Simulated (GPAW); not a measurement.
# TePtSe (P3m1) in GPAW: further runs

One crystal, TePtSe, is run at these levels: PBEsol; tasks: band structure.

All numbers are computed with GPAW 26.7.0; they aren't measurements. Logs are shortened: lines on timing, memory, paths and dates and some standing lists are left out, and cuts for length are marked. The log counts tension as positive stress, the text compression.

## 1. Starting point

The structure is trigonal, space group P3m1 (No. 156). The conventional cell has a = 3.908 Å, b = 3.908 Å, c = 5.342 Å, α = 90.00°, β = 90.00°, γ = 120.00°. Pt (site symmetry 3m) is surrounded by 3 Se at 2.59 Å and 3 Te at 2.65 Å. Around Te (site symmetry 3m) lie 3 Pt at 2.65 Å. Around Se (site symmetry 3m) lie 3 Pt at 2.59 Å.

The cell comes from a database or a generator and needn't be the stable form of this composition.

## 2. Band structure, PBEsol

run.py reads:

```python
from ase import Atoms
from ase.dft.bandgap import bandgap
from ase.io import write
from ase.units import GPa
from gpaw import GPAW, PW, setup_paths

setup_paths.insert(0, '.')

atoms = Atoms(['Pt', 'Te', 'Se'],
              cell=[[3.9076674072, 0.0, 0.0],
                    [-1.9538337036, 3.3841392442, 0.0],
                    [0.0, 0.0, 5.34241448]],
              scaled_positions=[[0.3333333333, 0.6666666667, 0.99248566],
                                [0.0, 0.0, 0.25261467],
                                [0.6666666667, 0.3333333333, 0.75489867]],
              pbc=True)

calc = GPAW(mode=PW(600),
            xc='PBEsol',
            kpts={'size': (8, 8, 5), 'gamma': True},
            occupations={'name': 'fermi-dirac', 'width': 0.05},
            nbands=26,
            convergence={'density': 1e-05, 'energy': 1e-05},
            maxiter=150,
            txt='gpaw.txt')
atoms.calc = calc
energy = atoms.get_potential_energy()
forces = atoms.get_forces()
stress = atoms.get_stress()
calc.write('gs.gpw')
write('result.traj', atoms)
print(f'Energy: {energy:.6f} eV')
print('Forces (eV/A):')
print(forces.round(4))
print('Stress (GPa):', (stress / GPa).round(3))
print('Fermi level:', round(calc.get_fermi_level(), 4), 'eV')
print(f'Gap: {bandgap(calc)[0]:.4f} eV, direct: {bandgap(calc, direct=True)[0]:.4f} eV')

path = atoms.cell.bandpath('GMKGALHA,LM,KH', npoints=100, eps=1e-4)
bs_calc = calc.fixed_density(kpts=path, symmetry='off', nbands=42,
                             convergence={'bands': 'CBM+6.0', 'eigenstates': 1e-6}, txt='bands.txt')
bs = bs_calc.band_structure()
bs.write('bs.json')
print(f'Gap on the path: {bandgap(bs_calc)[0]:.4f} eV')
```

Potentials or basis: PAW data sets generated in the run's folder for this functional, pw.

Run with:

```sh
$ gpaw-setup -f PBEsol Pt Se Te
$ OMP_NUM_THREADS=1 python run.py
```

gpaw.txt:

```text
__  _  _
 | _ |_)|_||  |
 |__||  | ||/\| - 26.7.0

Input parameters:
  mode=PW(ecut=600.0),
  convergence={'density': 1e-05, 'energy': 1e-05},
  kpts=MonkhorstPack(size=(8, 8, 5), gamma=True),
  maxiter=150,
  nbands=26,
  occupations=Occupations(name='fermi-dirac', width=0.05),
  xc=XC(name='PBEsol')

Diagonalizing LCAO Hamiltonian
Converting LCAO to pw mode

         Pt

             Se

       Te

Atoms  # Å, Bohr magnetons
|   | symbol |         x |        y |        z |    initial magnetic moments |
|---|--------|-----------|----------|----------|-----------------------------|
| 0 |     Pt | -0.000000 | 2.256093 | 5.302270 | ( 0.0000,  0.0000,  0.0000) |
| 1 |     Te |  0.000000 | 0.000000 | 1.349572 | ( 0.0000,  0.0000,  0.0000) |
| 2 |     Se |  1.953834 | 1.128046 | 4.032982 | ( 0.0000,  0.0000,  0.0000) |

Unit cell  # Å
| periodic |         x |        y |        z |  lengths |     angles |
|----------|-----------|----------|----------|----------|------------|
|      yes |  3.907667 | 0.000000 | 0.000000 | 3.907667 |  90.000000 |
|      yes | -1.953834 | 3.384139 | 0.000000 | 3.907667 |  90.000000 |
|      yes |  0.000000 | 0.000000 | 5.342414 | 5.342414 | 120.000000 |

Number of symmetries: 6
Symmetry operations  # r_c * U_cc + t_c -> r_c
|   | kind |            matrix            |
|---|------|------------------------------|
| 0 |  σ   |  1, 1, 0,  0,-1, 0,  0, 0, 1 |
| 1 |  E   |  1, 0, 0,  0, 1, 0,  0, 0, 1 |
| 2 |  C3  |  0, 1, 0, -1,-1, 0,  0, 0, 1 |
| 3 |  σ   |  0,-1, 0, -1, 0, 0,  0, 0, 1 |
| 4 |  σ   | -1, 0, 0,  1, 1, 0,  0, 0, 1 |
| 5 |  C3  | -1,-1, 0,  1, 0, 0,  0, 0, 1 |

BZ-sampling:
  Number of BZ points: 320
  Number of IBZ points: 40

  Monkhorst-Pack size: [8, 8, 5]
  Monkhorst-Pack shift: [0.0625, 0.0625, 0.0]

K-points  # in reciprocal-cell coordinates
|     |                                coordinates |     weight |
|-----|--------------------------------------------|------------|
|   0 | (  0.00000000,   0.00000000,   0.00000000) | 0.00312500 |
|   1 | (  0.00000000,   0.00000000,   0.20000000) | 0.00625000 |
|   2 | (  0.00000000,   0.00000000,   0.40000000) | 0.00625000 |
|   3 | (  0.12500000,   0.00000000,  -0.40000000) | 0.01875000 |
|   4 | (  0.12500000,   0.00000000,  -0.20000000) | 0.01875000 |
|   5 | (  0.12500000,   0.00000000,   0.00000000) | 0.01875000 |
|   6 | (  0.12500000,   0.00000000,   0.20000000) | 0.01875000 |
|   7 | (  0.12500000,   0.00000000,   0.40000000) | 0.01875000 |
|   8 | (  0.25000000,  -0.12500000,   0.00000000) | 0.01875000 |
|   9 | (  0.25000000,  -0.12500000,   0.20000000) | 0.03750000 |
| ... |                                            |            |
|  39 | (  0.50000000,   0.50000000,   0.40000000) | 0.01875000 |

Plane wave coefficients: 2379
Cutoff: 600.0 eV

Spin-components: 1 (collinear spins)
Bands:           26
Projectors:      16
Spin-degeneracy: 2
Datatype:        complex128

Parallelization:
  kpt:    1
  domain: 1
  band:   1

Density:
  Valence electrons: 28.0
  Components: 1
  Grid points: [24 24 32]
  Charge: 0.0  # |e|

Potential:
  Grid points: [24 24 32]

species:
  Pt:
    name:    Platinum
    Z:       78.0
    valence: 16
    core:    62
    charge:  0.0  # [|e|]
    compensation charges:
      type: gauss
      rc: 0.41  # [Å]
      lmax: 2
    cutoffs:
      filter: 2.26  # [Å]
      core: 2.26  # [Å]
    projectors
    | kind |    occ | energy [eV] | rcut [Å] |
    |------|--------|-------------|----------|
    |   6s |  1.000 |      -5.666 |    1.307 |
    |   5p |  6.000 |     -56.073 |    1.371 |
    |   6p |  0.000 |      -0.783 |    1.371 |
    |   5d |  9.000 |      -6.179 |    1.307 |
    |    s |        |      21.545 |    1.307 |
    |    d |        |      21.032 |    1.307 |

    Using partial waves for Pt as LCAO basis

  Te:
    name:    Tellurium
    Z:       52.0
    valence: 6
    core:    46
    charge:  0.0  # [|e|]
    compensation charges:
      type: gauss
      rc: 0.36  # [Å]
      lmax: 2
    cutoffs:
      filter: 2.09  # [Å]
      core: 3.17  # [Å]
    projectors
    | kind |    occ | energy [eV] | rcut [Å] |
    |------|--------|-------------|----------|
    |   5s |  2.000 |     -15.132 |    1.180 |
    |   5p |  4.000 |      -5.970 |    1.196 |
    |    s |        |      12.080 |    1.180 |
    |    p |        |      21.241 |    1.196 |
    |    d |        |       0.000 |    1.238 |

    Using partial waves for Te as LCAO basis

  Se:
    name:    Selenium
    Z:       34.0
    valence: 6
    core:    28
    charge:  0.0  # [|e|]
    compensation charges:
      type: gauss
      rc: 0.27  # [Å]
      lmax: 2
    cutoffs:
      filter: 1.77  # [Å]
      core: 2.67  # [Å]
    projectors
    | kind |    occ | energy [eV] | rcut [Å] |
    |------|--------|-------------|----------|
    |   4s |  2.000 |     -17.281 |    0.847 |
    |   4p |  4.000 |      -6.511 |    1.005 |
    |    s |        |       9.930 |    0.847 |
    |    p |        |      20.700 |    1.005 |
    |    d |        |       0.000 |    0.847 |

    Using partial waves for Se as LCAO basis

Reference energy: -751005.831185  # eV

eigensolver:
  PPCG
  Converge bands: occupied
  niter=2

density mixing:
  MSR1-Mixer
  Pratt-step length: 0.05
  Maximum mixing coefficient: 0.75
  Old densities: 10
  SVD Regularization: 0.005
  Good broyden scale: 1.0
  Trust region scale: 1.0
  Backstep threshold: 4.0
  History deletion threshold: 6.0
  Fourier metric: weight=20.0, sigma=0.015

occupation numbers:
  Fermi-Dirac:
    width: 0.0500  # eV

poisson solver:
  ecut: 4800.0  # eV

xc functional:
  name: PBEsol with 2 nearest neighbor stencil

convergence criteria:
- Maximum integral of absolute [dens]ity change: 1e-05 electrons / valence electron
- Maximum [total energy] change in last 3 cyles: 1e-05 eV / valence electron
- Maximum integral of absolute [eigenst]ate change: 4e-08 eV^2 / valence electron
maximum number of iterations: 150

SCF iterations
|iter     | |      energy | eigst |  dens |
|---------|-|-------------|-------|-------|
|iter:   1| |  -16.632642 | +0.18 |       |
|iter:   2| |  -16.373572 | -1.96 | -1.12 |
|iter:   3| |  -15.938462 | -2.03 | -1.18 |
|iter:   4| |  -15.898321 | -3.10 | -1.56 |
|iter:   5| |  -15.885526 | -3.50 | -1.88 |
|iter:   6| |  -15.885150 | -4.39 | -2.51 |
|iter:   7| |  -15.885007 | -5.00 | -2.84 |
|iter:   8| |  -15.885025c| -5.48 | -3.28 |
|iter:   9| |  -15.885031c| -6.51 | -3.93 |
|iter:  10| |  -15.885031c| -7.96c| -4.66 |
|iter:  11| |  -15.885032c| -7.69c| -5.00c|

Converged in 11 steps
Energy contributions relative to reference atoms: (reference = -751005.831185)

Energy contributions:
  Kinetic:          -3.334757
  Coulomb:           0.638009
  Zero:             -0.468477
  External:          0.000000
  Xc:              -12.716093
  Entropy:          -0.007428
  Spinorbit:         0.000000
  ----------------------------
  Free energy:     -15.888745
  Extrapolated:    -15.885032

dipole moment: (-8.503765, -14.374222, 17.206409)  # |e|*Ang

Fermi level: 7.633
Eigenvalues  # (at kpt = [0.000, 0.000, 0.000])
| band index |      eig [eV] | occ [0-2] |
|------------|---------------|-----------|
|          0 |       -45.889 |     2.000 |
|        ... |               |           |
|          5 |         1.030 |     2.000 |
|          6 |         1.851 |     2.000 |
|          7 |         1.851 |     2.000 |
|          8 |         3.917 |     2.000 |
|          9 |         3.917 |     2.000 |
|         10 |         5.095 |     2.000 |
[... 8 lines left out ...]
|         19 |        14.229 |     0.000 |
|         20 |        17.390 |     0.000 |
|        ... |               |           |
|         25 |        19.034 |     0.000 |

No gap
No difference between direct/indirect transitions

Forces  # eV/Ang
|        x |        y |        z |
|----------|----------|----------|
|  0.00000 | -0.00000 | -0.02039 |  # Pt   0
| -0.00000 |  0.00000 | -0.07047 |  # Te   1
| -0.00000 | -0.00000 |  0.09094 |  # Se   2

Stress tensor  # eV/Ang^3
|         x |         y |         z |
|-----------|-----------|-----------|
|  0.015614 | -0.000000 |  0.000000 |
| -0.000000 |  0.015614 | -0.000000 |
|  0.000000 | -0.000000 |  0.021169 |

# Writing to gs.gpw (mode='')
```

It took 2.3 min on 1 thread of Intel Xeon Platinum 8259CL at 2.50GHz (Skylake/Cascade Lake), shared host; peak memory 0.47 GiB.

What came out:

| Item | Value |
| --- | --- |
| Free energy | -15.8887 eV |
| Pressure | -2.8 GPa |
| Largest force | 0.091 eV/Å |
| Band gap along the path | none (metal or under the smearing width) |

Forces in eV/Å, atoms in the order of the input:
```
Pt   0.000  0.000 -0.020
Te   0.000  0.000 -0.070
Se   0.000  0.000  0.091
```

Stress tensor (GPa, compression positive):
```
-2.50  0.00  0.00
 0.00 -2.50  0.00
 0.00  0.00 -3.39
```

Levels at the corners of the path, in eV from the Fermi level:
```tsv
point	band 10	band 11	band 12	band 13	band 14	band 15	band 16	band 17	band 18	band 19
Γ	-3.72	-2.54	-0.71	-0.71	0.73	1.45	1.45	3.02	4.36	6.60
M	-3.43	-3.36	-3.19	-3.13	-2.80	0.43	2.24	4.08	5.42	6.19
K	-4.24	-3.56	-2.36	-1.79	-1.76	-0.40	0.17	3.34	7.03	8.05
Γ	-3.72	-2.54	-0.71	-0.71	0.73	1.45	1.45	3.02	4.36	6.60
A	-3.74	-2.66	-1.56	-1.12	-1.12	2.22	2.22	4.40	5.91	6.03
L	-3.34	-3.32	-3.09	-2.49	-1.11	0.89	1.34	3.90	4.45	6.52
H	-4.07	-3.90	-3.37	-2.50	-2.41	1.60	2.23	5.62	6.17	7.15
A	-3.74	-2.66	-1.56	-1.12	-1.12	2.22	2.22	4.40	5.91	6.03
L	-3.34	-3.32	-3.09	-2.49	-1.11	0.89	1.34	3.90	4.45	6.52
M	-3.43	-3.36	-3.19	-3.13	-2.80	0.43	2.24	4.08	5.42	6.19
K	-4.24	-3.56	-2.36	-1.79	-1.76	-0.40	0.17	3.34	7.03	8.05
H	-4.07	-3.90	-3.37	-2.50	-2.41	1.60	2.23	5.62	6.17	7.15
```

Caveat: spin-orbit coupling is left out, which moves the levels of the heavy elements.

## 3. Band structure, PBEsol, spin-orbit coupling, no magnetisation

run.py, as its differences from that of step 2:

```diff
@@ -1 +1,2 @@
+import numpy as np
 from ase import Atoms
@@ -5,2 +6,3 @@
 from gpaw import GPAW, PW, setup_paths
+from gpaw.spinorbit import soc_eigenstates
 
@@ -44 +46,7 @@
 print(f'Gap on the path: {bandgap(bs_calc)[0]:.4f} eV')
+
+soc = soc_eigenstates(bs_calc, theta=0, phi=0)
+np.savetxt('soc_bands.dat', soc.eigenvalues(), fmt='%.4f')
+mesh = soc_eigenstates('gs.gpw', theta=0, phi=0)
+np.savetxt('soc_mesh.dat', mesh.eigenvalues(), fmt='%.4f')
+print('Fermi level with spin-orbit coupling:', round(mesh.fermi_level, 4), 'eV')
```

Potentials or basis: PAW data sets generated in the run's folder for this functional, pw.

Run with:

```sh
$ gpaw-setup -f PBEsol Pt Se Te
$ OMP_NUM_THREADS=1 python run.py
```

Wall time 2.4 min (1 thread of Intel Xeon Platinum 8259CL at 2.50GHz (Skylake/Cascade Lake), shared host); peak memory 0.54 GiB.

The run converged. Its results:

| Quantity | Value |
| --- | --- |
| Free energy | -15.8887 eV |
| Pressure | -2.8 GPa |
| Largest force | 0.091 eV/Å |
| Band gap along the path | none (metal or under the smearing width) |

Forces on the atoms (eV/Å):
```
Pt   0.000  0.000 -0.020
Te   0.000  0.000 -0.070
Se   0.000  0.000  0.091
```

Stress tensor (GPa, compression positive):
```
-2.50  0.00  0.00
 0.00 -2.50  0.00
 0.00  0.00 -3.39
```

Levels at the corners of the path, in eV from the Fermi level:
```csv
point,band 26,band 27,band 28,band 29,band 30,band 31
Γ,-0.45,0.70,0.70,1.38,1.38,1.50
M,-2.96,-2.60,-2.60,0.42,0.42,2.18
K,-1.76,-1.75,-1.63,-0.44,-0.36,0.10
Γ,-0.45,0.70,0.70,1.38,1.38,1.50
A,-1.42,-0.87,-0.87,2.08,2.08,2.28
L,-2.62,-1.09,-1.09,0.85,0.85,1.31
H,-2.40,-2.33,-2.18,1.43,1.64,2.12
A,-1.42,-0.87,-0.87,2.08,2.08,2.28
L,-2.62,-1.09,-1.09,0.85,0.85,1.31
M,-2.96,-2.60,-2.60,0.42,0.42,2.18
K,-1.76,-1.75,-1.63,-0.44,-0.36,0.10
H,-2.40,-2.33,-2.18,1.43,1.64,2.12
```

Caveat: spin-orbit coupling was added after a scalar SCF, so levels and gaps hold it while energy, forces, pressure and moments don't; this program's spin-orbit splittings come out too wide for heavy elements.
